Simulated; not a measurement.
# NaCrO2 (R-3m): reference runs

Aim: a first look at NaCrO2 with PBE, on the cell as given and on a disturbed one.

Program: an electronic-structure code. These are calculated values, not measurements. Logs are shortened: lines on timing, memory, paths and dates and some standing lists are left out, and cuts for length are marked.

## 1. The structure

Symmetry: R-3m, No. 166, trigonal system. Conventional cell: a = 2.991 Å, b = 2.991 Å, c = 15.762 Å, α = 90.00°, β = 90.00°, γ = 120.00°. Cr (site symmetry -3m) has 6 O at 2.02 Å as nearest neighbours. Around Na (site symmetry -3m) lie 6 O at 2.34 Å. O (site symmetry 3m) has 3 Cr at 2.02 Å as nearest neighbours.

The cell is a database's computed one.

## 2. Single point, PBE, collinear spin, ferromagnetic start

Input file input.yaml:

```yaml
crystal:
  lattice:
    - [1.4954021916, 0.8633708579, 5.2541103959]
    - [-1.4954021916, 0.8633708579, 5.2541103959]
    - [0.0, -1.7267417157, 5.2541103959]
  atoms:
    - { symbol: Cr, position: [0.0, 0.0, 0.0], spin: 3.0 }
    - { symbol: Na, position: [0.5, 0.5, 0.5] }
    - { symbol: O, position: [0.73280372, 0.73280372, 0.73280372] }
    - { symbol: O, position: [0.26719628, 0.26719628, 0.26719628] }
hamiltonian:
  xc: pbe
  pseudopotentials: { kind: paw }
magnetization:
  spin_polarized: true
kpoints:
  mp_grid: { grid: [10, 10, 10] }
scf:
  occupations: { method: fermi_dirac, width: 0.05 }
output:
  forces: true
  stress: true
  eigenvalues: true
  write_density: true
  write_potential: true
  elf: true
  volumetric_format: npy
```

Potentials or basis: built-in PAW.

The run is started by

```bash
dft run input.yaml --threads 2 --pin off --max-ram 5120MiB --backend cpu --events-out ev --progress --plain --runs-dir out
```

Output:

```text
Warning: RAYON_NUM_THREADS=2 ignored (pool sized by the plan → 2); use --threads N
basis.fft_grid_basis auto: the FFT boxes are laid along the combinations [[1, -1, 0], [0, 1, 0], [0, -1, 1]] of the cell's own vectors, 2.991, 5.531 and 2.991 Å long. The dense box has 20×40×20 points. Along the cell's own vectors, as sized, it would have 40×40×40, 4.00 times as many. Of the 12 symmetry operations that the crystal satisfies within crystal.symmetry.tolerance (time reversal apart; of a slab, those that keep its plane) the dense box along the cell's own vectors carries 12, and the one as laid loses 8 of those. basis.fft_grid_basis: typed keeps the cell's own vectors: state it where this run's energies or levels are differenced outside the engine with another run's, or held beside a run that keeps those vectors. Those combinations have planes normal to reciprocal vector 3, as the cell's own vectors have. Each planar average written beside output.write_density, output.write_potential has a row for each plane of the box: 20. The volumetric files lie along those combinations, not along the cell's own vectors: a cube or XSF file states them, and fields.json those of NumPy files.
Engine: dft, x86_64-unknown-linux-gnu
Pseudopotentials: kind: paw
Pseudopotential: Cr, paw, valence charge 14, recommended cutoff 420 eV (normal), Cr.paw
Pseudopotential: Na, paw, valence charge 9, recommended cutoff 420 eV (normal), Na.paw
Pseudopotential: O, paw, valence charge 6, recommended cutoff 420 eV (normal), O.paw
Functional definition: PBE
  parameter kappa = 0.804
  parameter beta = 0.06672455060314922
  exchange = pbe_x(kappa = kappa, mu = beta*pi^2/3)
  correlation = pbe_c(beta = beta)
Crystal: 4 atoms, lattice volume = 40.701 Å³
Basis set: ecut = 420 eV, 791 PW (Γ), FFT grids on a1−a2, a2, −a2+a3, exchange–correlation on 40×80×40 points (8 copies of the dense FFT grid, shifted against one another)
Bands: 23, of which v1, the nominal top of the filled ones, is band 18 counted from 1 (17 counted from 0)
Symmetry: 12 space group operations
Space group: R-3m (ITA 166), of the structure as read, at distance tolerance 3.4e-5 Å
Magnetic group: BNS 166.97 (UNI 1327), of the structure as read, at distance tolerance 3.4e-5 Å
k-points: 116 of 1000
Non-local potential: Cr, projectors of the file, l = 0: 3, l = 1: 2, l = 2: 3, l = 3: 1
Non-local potential: Na, projectors of the file, l = 0: 3, l = 1: 2, l = 2: 1
Non-local potential: O, projectors of the file, l = 0: 2, l = 1: 2, l = 2: 1
PAW form: soft (Blöchl's): semilocal exchange-correlation on the pseudo side does not see the compensation charge
PAW one-centre angular grid: Cr, 590 points (default); XC on 64 Gauss nodes
PAW one-centre angular grid: Na, 110 points (default); XC on 64 Gauss nodes
PAW one-centre angular grid: O, 110 points (default); XC on 64 Gauss nodes
Initial density: superposition of atomic densities (chi_scale 0.1, normalization cell, long waves kept (reshape's long-wave potential 0.10 eV rms))
Starting moments: Σ|m| = 3 μB on 1 of 4 sites
Initial wavefunctions: pseudopotential atomic-orbital guess
Functional: x = pbe(κ = 0.804, μ = 0.2195149727645171), c = pbe(β = 0.06672455060314922)
SCF iter   1: F=—  HF=-6002.241114 eV  |F-HF|=—  |Δ(HF+E_count)|=         —  Δρ=5.21e-2 (↑5.21e-2 ↓4.51e-2)  dr2=1.88e0  dr2_m=3.53e-1  M=3.000 μB ∫|m|=3.051 μB  β_m=0.30  ethr=3.10e-3  ⟨swp⟩=5.0  Hψ=19725  notcnv=0
Mixer restart at iter 1: flushing history
preconditioner: auto → none  [insulator: Δε(μ)=0.836 eV  Ē_g=16.185 eV  σ=0.050 eV  W_gap=1.00  n_scr=16 (ndim 8)  ℏωp=29.1 eV  f_vac=0.000  D(μ)=0.00/eV (n_scr^D=0)  ε∞_Penn≈4.2]
SCF iter   2: F=—  HF=-6001.715445 eV  |F-HF|=—  |Δ(HF+E_count)|=   5.26e-1  Δρ=3.88e-2 (↑3.88e-2 ↓2.58e-2)  dr2=3.76e-1  dr2_m=2.27e-1  M=3.000 μB ∫|m|=3.068 μB  β_m=0.44  ethr=3.10e-3  ⟨swp⟩=2.1  Hψ=11157  notcnv=0  defer=165
SCF iter   3: F=—  HF=-6001.641476 eV  |F-HF|=—  |Δ(HF+E_count)|=   7.40e-2  Δρ=1.37e-2 (↑1.37e-2 ↓1.35e-2)  dr2=1.53e-1  dr2_m=3.01e-2  M=3.000 μB ∫|m|=3.049 μB  β_m=0.46  ethr=1.07e-3  ⟨swp⟩=2.0  Hψ=10823  notcnv=0  defer=165
SCF iter   4: F=—  HF=-6001.647640 eV  |F-HF|=—  |Δ(HF+E_count)|=   6.16e-3  Δρ=7.58e-3 (↑7.58e-3 ↓5.75e-3)  dr2=3.01e-2  dr2_m=5.97e-3  M=3.000 μB ∫|m|=3.054 μB  β_m=0.44  ethr=4.38e-4  ⟨swp⟩=2.2  Hψ=8526  notcnv=0  defer=165
SCF iter   5: F=—  HF=-6001.643603 eV  |F-HF|=—  |Δ(HF+E_count)|=   4.04e-3  Δρ=1.65e-3 (↑1.65e-3 ↓1.31e-3)  dr2=8.14e-4  dr2_m=5.46e-4  M=3.000 μB ∫|m|=3.047 μB  β_m=0.48  ethr=8.61e-5  ⟨swp⟩=2.4  Hψ=10026  notcnv=0  defer=179
SCF iter   6: F=—  HF=-6001.644079 eV  |F-HF|=—  |Δ(HF+E_count)|=   4.75e-4  Δρ=5.67e-4 (↑5.67e-4 ↓5.30e-4)  dr2=2.97e-5  dr2_m=9.84e-5  M=3.000 μB ∫|m|=3.045 μB  β_m=0.74  ethr=2.33e-6  ⟨swp⟩=2.0  Hψ=9340  notcnv=0  defer=179
SCF iter   7: F=—  HF=-6001.644199 eV  |F-HF|=—  |Δ(HF+E_count)|=   1.20e-4  Δρ=1.49e-4 (↑1.49e-4 ↓9.79e-5)  dr2=9.26e-6  dr2_m=4.82e-6  M=3.000 μB ∫|m|=3.042 μB  β_m=0.75  ethr=8.48e-8  ⟨swp⟩=2.0  Hψ=9396  notcnv=0  defer=179
SCF iter   8: F=—  HF=-6001.644199 eV  |F-HF|=—  |Δ(HF+E_count)|=   2.14e-7  Δρ=4.31e-5 (↑4.31e-5 ↓3.98e-5)  dr2=4.15e-7  dr2_m=5.26e-7  M=3.000 μB ∫|m|=3.041 μB  β_m=0.80  ethr=2.65e-8  ⟨swp⟩=2.0  Hψ=8164  notcnv=0  defer=179
SCF iter   9: F=—  HF=-6001.644199 eV  |F-HF|=—  |Δ(HF+E_count)|=   1.07e-7  Δρ=7.96e-6 (↑7.96e-6 ↓5.22e-6)  dr2=5.77e-8  dr2_m=5.00e-9  M=3.000 μB ∫|m|=3.041 μB  β_m=0.84  ethr=1.18e-9  ⟨swp⟩=2.0  Hψ=9396  notcnv=0  defer=179
SCF iter  10: F=-6001.644199 eV  HF=-6001.644199 eV  |F-HF|=3.00e-11  |Δ(HF+E_count)|=   8.30e-9  Δρ=6.44e-7 (↑5.75e-7 ↓6.44e-7)  dr2=1.52e-10  dr2_m=8.28e-11  M=3.000 μB ∫|m|=3.041 μB  ethr=1.65e-10  ⟨swp⟩=8.0  Hψ=30587  notcnv=0
SCF 1 converged in 10 iterations: F = -6001.644199 eV  dr2 = 1.52e-10
SCF converged after 10 iterations
Magnetization: 3.0000 μB (19.0000 up, 16.0000 down)
Absolute magnetization: 3.0430 μB (∫|ρ↑−ρ↓|, with the PAW one-centre terms)
Spin contamination: 0.0179 ħ² per cell (⟨S²⟩ above its minimum at these occupations)
Per-site moments (μB) at R_I (Å): [(2.4260497001363452, 0.832022754368431), (0.0001759711512540452, 0.9667414355735523), (0.02545138939577285, 0.832022754368431), (0.025451389395773034, 0.832022754368431)]
Free energy (F): -6001.644199 eV
Harris-Foulkes:  -6001.644199 eV  (|F-HF|=3.00e-11)
Internal energy: -6001.644199 eV  (E = F + TS)
E sigma→0 (E₀):  -6001.644199 eV
Entropy (-TS):   -0.000000 eV (-0.000 meV/atom)
Fermi energy:    11.392579 eV
--- Per-component energies (eV) ---
  E_band       = -398.565809
  E_kinetic    = 814.406106
  E_local      = -3313.452251  (includes V_loc(G=0)·N_el)
  E_nonlocal   = 292.777002
  E_hartree    = 1287.815699
  E_xc         = -326.865784
  E_vxc        = -417.382638  (∫ρ·V_xc dr)
  E_paw        = -1775.341439  (= ΣΔE_a)
  E_vpaw       = -350.550491  (= ΣTr[D̂ρ^β])
  E_aug_tail   = 0.005167  (compensation charges beyond the density's cutoff)
  E_ewald      = -2980.988699
  E_smearing   = -0.000000  (= −TS)
  E_closure    = 0.000000  (closes the sum)
  Σ components = -6001.644199   (vs F -6001.644199, Δ=0.00e0)
--- Forces (eV/Å), atoms counted from 1 ---
  atom   1  Cr     0.00000000    -0.00000000     0.00000000
  atom   2  Na     0.00000000     0.00000000     0.00000000
  atom   3  O     -0.00000000    -0.00000000    -0.03996676
  atom   4  O     -0.00000000     0.00000000     0.03996676
  max |Σ_I F_I| component: 9.25e-18 eV/Å
--- Stress (GPa, compression-positive) ---
        4.454422       0.000000       0.000000
        0.000000       4.454422      -0.000000
        0.000000      -0.000000       3.944003
  P = ⅓ Tr σ = 4.2843 GPa (42.843 kbar)
--- Band table (eV; the first three rows and the last of 232) ---
  k-point 0 ↑: bands = ["-62.2098", "-40.7325", "-33.5726", "-33.4871", "-33.4871", "-12.7249", "-12.5708", "-12.5708", "-8.9273", "-7.3907", "3.8967", "5.4406", "5.4406", "7.9579", "8.2498", "8.2498", "9.4851", "9.4851", "10.4542", "13.3573", "13.3573", "13.8718", "17.7451"]
  k-point 1 ↑: bands = ["-62.2080", "-40.7301", "-33.5696", "-33.5034", "-33.4908", "-12.7146", "-12.5997", "-12.5759", "-8.8188", "-7.4131", "4.0573", "5.2911", "5.5109", "7.5899", "7.9564", "8.0583", "9.6440", "9.7402", "10.4905", "13.0925", "13.3213", "14.3475", "18.1991"]
  k-point 2 ↑: bands = ["-62.2034", "-40.7239", "-33.5620", "-33.5458", "-33.5002", "-12.6888", "-12.6712", "-12.5892", "-8.5323", "-7.4669", "4.4642", "5.0393", "5.6845", "6.4076", "7.4831", "8.1041", "9.7358", "10.0943", "10.5628", "12.6670", "13.2650", "15.4696", "19.0305"]
  k-point 115 ↓: bands = ["-59.2374", "-40.7333", "-30.6086", "-30.5960", "-30.5960", "-12.7519", "-12.5713", "-12.5713", "-8.5800", "-7.5732", "5.2193", "6.0090", "6.0090", "6.7516", "8.2140", "8.2140", "12.6051", "12.6051", "13.3309", "14.7163", "14.7163", "15.9461", "17.2848"]
```

Wall time 12 s (2 threads of Intel Xeon at 2.70GHz, shared host); peak memory 0.49 GiB.

Results:

```yaml
Free_energy: -6001.6442 eV
Pressure: 4.3 GPa
Largest_force: 0.040 eV/Å
Band_gap_on_the_k_mesh: 1.33 eV, indirect (least direct gap 1.55 eV)
Net_moment: 3.00 μB per cell
Absolute_moment: 3.04 μB per cell
Site_moments: Cr +2.43; Na +0.00; O +0.03 μB
```

Forces on the atoms (eV/Å):
```
Cr   0.000  0.000  0.000
Na   0.000  0.000  0.000
O    0.000  0.000 -0.040
O    0.000  0.000  0.040
```

Stress tensor (GPa, compression positive):
```
4.45 0.00 0.00
0.00 4.45 0.00
0.00 0.00 3.94
```

Levels at points of the mesh, in eV from the valence-band top:
Spin up:
| k point | band 17 | band 18 | band 19 | band 20 | band 21 | band 22 |
| --- | --- | --- | --- | --- | --- | --- |
| (0.00, 0.00, 0.00) | -1.19 | -1.19 | -0.22 | 2.68 | 2.68 | 3.19 |
| (0.00, 0.00, -0.50) | -1.14 | -0.46 | -0.21 | 2.32 | 2.69 | 8.23 |
| (0.00, -0.50, -0.50) | -1.31 | -0.46 | -0.22 | 2.47 | 2.70 | 6.63 |
| (-0.50, -0.50, -0.50) | -1.18 | -1.18 | -0.13 | 2.73 | 2.73 | 5.07 |
Spin down:
```
              k point  band 12  band 13  band 14  band 15  band 16  band 17  band 18  band 19  band 20  band 21
   (0.00, 0.00, 0.00)    -4.70    -4.70    -2.65    -2.40    -2.40     1.92     1.92     2.70     3.55     3.99
  (0.00, 0.00, -0.50)    -5.25    -4.34    -4.23    -3.56    -3.46     1.57     2.89     2.92     3.82     4.09
 (0.00, -0.50, -0.50)    -5.33    -4.33    -3.92    -3.46    -3.27     1.33     2.89     2.95     3.92     4.11
(-0.50, -0.50, -0.50)    -4.67    -4.67    -3.93    -2.46    -2.46     1.93     1.93     2.65     4.04     4.04
```

Caveat: the pressure holds a Pulay correction of +0.6 GPa for the finite cutoff; a cell with one magnetic atom can't hold antiferromagnetic order, which such compounds often take. A k mesh can miss the band edges.

## 3. Single point, PBE, collinear spin, ferromagnetic start (atoms moved at random, drawn with an rms of 0.05 Å)

Input file input.yaml:

```yaml
crystal:
  lattice:
    - [1.4954021916, 0.8633708579, 5.2541103959]
    - [-1.4954021916, 0.8633708579, 5.2541103959]
    - [0.0, -1.7267417157, 5.2541103959]
  atoms:
    - { symbol: Cr, position: [-0.007013, -0.004946, -0.000111], spin: 3.0 }
    - { symbol: Na, position: [0.498281, 0.488359, 0.502647] }
    - { symbol: O, position: [0.710984, 0.751239, 0.736913] }
    - { symbol: O, position: [0.264887, 0.259274, 0.268699] }
hamiltonian:
  xc: pbe
  pseudopotentials: { kind: paw }
magnetization:
  spin_polarized: true
kpoints:
  mp_grid: { grid: [10, 10, 10] }
scf:
  occupations: { method: fermi_dirac, width: 0.05 }
output:
  forces: true
  stress: true
  eigenvalues: true
```

Potentials or basis: built-in PAW.

The run is started by

```bash
dft run input.yaml --threads 2 --pin off --max-ram 5120MiB --backend cpu --events-out ev --progress --plain --runs-dir out
```

Output:

```text
Warning: RAYON_NUM_THREADS=2 ignored (pool sized by the plan → 2); use --threads N
basis.fft_grid_basis auto: the FFT boxes are laid along the combinations [[1, 0, -1], [0, 1, -1], [0, 0, 1]] of the cell's own vectors, 2.991, 2.991 and 5.531 Å long. The dense box has 20×20×40 points. Along the cell's own vectors, as sized, it would have 40×40×40, 4.00 times as many. basis.fft_grid_basis: typed keeps the cell's own vectors: state it where this run's energies or levels are differenced outside the engine with another run's, or held beside a run that keeps those vectors.
Engine: dft, x86_64-unknown-linux-gnu
Pseudopotentials: kind: paw
Pseudopotential: Cr, paw, valence charge 14, recommended cutoff 420 eV (normal), Cr.paw
Pseudopotential: Na, paw, valence charge 9, recommended cutoff 420 eV (normal), Na.paw
Pseudopotential: O, paw, valence charge 6, recommended cutoff 420 eV (normal), O.paw
Functional definition: PBE
  parameter kappa = 0.804
  parameter beta = 0.06672455060314922
  exchange = pbe_x(kappa = kappa, mu = beta*pi^2/3)
  correlation = pbe_c(beta = beta)
Crystal: 4 atoms, lattice volume = 40.701 Å³
Basis set: ecut = 420 eV, 791 PW (Γ), FFT grids on a1−a3, a2−a3, a3, exchange–correlation on 40×40×80 points (8 copies of the dense FFT grid, shifted against one another)
Bands: 23, of which v1, the nominal top of the filled ones, is band 18 counted from 1 (17 counted from 0)
Symmetry: 1 space group operations
Space group: P1 (ITA 1), of the structure as read, at distance tolerance 3.4e-5 Å
Magnetic group: BNS 1.1 (UNI 1), of the structure as read, at distance tolerance 3.4e-5 Å
k-points: 504 of 1000 (time reversal used)
[... 37 lines left out ...]
--- Per-component energies (eV) ---
  E_band       = -398.821778
  E_kinetic    = 813.854486
  E_local      = -3287.323407  (includes V_loc(G=0)·N_el)
  E_nonlocal   = 292.741821
  E_hartree    = 1274.736682
  E_xc         = -326.721141
  E_vxc        = -417.180477  (∫ρ·V_xc dr)
  E_paw        = -1775.231311  (= ΣΔE_a)
  E_vpaw       = -350.388642  (= ΣTr[D̂ρ^β])
  E_aug_tail   = 0.005129  (compensation charges beyond the density's cutoff)
  E_ewald      = -2993.659891
  E_smearing   = -0.000000  (= −TS)
  E_closure    = 0.000000  (closes the sum)
  Σ components = -6001.597631   (vs F -6001.597631, Δ=0.00e0)
--- Forces (eV/Å), atoms counted from 1 ---
  atom   1  Cr    -0.18698717    -0.02701315     0.73449675
  atom   2  Na    -0.13017129     0.02826284     0.04808565
  atom   3  O      0.50772238    -0.00384970    -0.84969585
  atom   4  O     -0.19056415     0.00259774     0.06710969
  max |Σ_I F_I| component: 3.76e-6 eV/Å
--- Stress (GPa, compression-positive) ---
        3.510108       0.297072       1.763414
        0.297072       3.409496       0.136947
        1.763417       0.136947       2.436344
  P = ⅓ Tr σ = 3.1186 GPa (31.186 kbar)
--- Band table (eV; the first three rows and the last of 1008) ---
  k-point 0 ↑: bands = ["-62.3034", "-40.6314", "-33.6631", "-33.5828", "-33.5732", "-12.6396", "-12.4714", "-12.4660", "-8.9124", "-7.4042", "3.8792", "5.4654", "5.5261", "7.9489", "8.2046", "8.2821", "9.3774", "9.4572", "10.3089", "13.0359", "13.2663", "13.9154", "17.7013"]
  k-point 1 ↑: bands = ["-62.3017", "-40.6290", "-33.6603", "-33.5957", "-33.5798", "-12.6286", "-12.4987", "-12.4739", "-8.8067", "-7.4222", "4.0399", "5.3377", "5.5658", "7.5773", "7.9604", "8.0465", "9.5212", "9.7025", "10.3547", "12.8625", "13.1738", "14.3922", "18.1628"]
  k-point 2 ↑: bands = ["-62.2971", "-40.6227", "-33.6532", "-33.6359", "-33.5901", "-12.6008", "-12.5724", "-12.4876", "-8.5305", "-7.4622", "4.4489", "5.0708", "5.7209", "6.4170", "7.5032", "8.0514", "9.6152", "10.0185", "10.4493", "12.5111", "13.0967", "15.5342", "19.0323"]
  k-point 503 ↓: bands = ["-59.3260", "-40.6324", "-30.7040", "-30.6827", "-30.6696", "-12.6677", "-12.4722", "-12.4667", "-8.5578", "-7.6035", "5.2082", "6.0262", "6.1000", "6.7335", "8.1717", "8.2518", "12.5088", "12.5577", "13.1961", "14.4192", "14.6049", "16.0816", "17.1458"]
```

Wall time 74 s (2 threads of Intel Xeon at 2.70GHz, shared host); peak memory 1.1 GiB.

What came out:

```yaml
Free_energy: -6001.5976 eV
Pressure: 3.1 GPa
Largest_force: 0.990 eV/Å
Band_gap_on_the_k_mesh: 1.27 eV, indirect (least direct gap 1.47 eV)
Net_moment: 3.00 μB per cell
Absolute_moment: 3.05 μB per cell
Site_moments: Cr +2.42; Na -0.00; O +0.02 μB
```

Forces on the atoms (eV/Å):
```
Cr  -0.187 -0.027  0.734
Na  -0.130  0.028  0.048
O    0.508 -0.004 -0.850
O   -0.191  0.003  0.067
```

Stress tensor (GPa, compression positive):
```
3.51 0.30 1.76
0.30 3.41 0.14
1.76 0.14 2.44
```

Caveat: the pressure holds a Pulay correction of +0.6 GPa for the finite cutoff; a cell with one magnetic atom can't hold antiferromagnetic order, which such compounds often take.
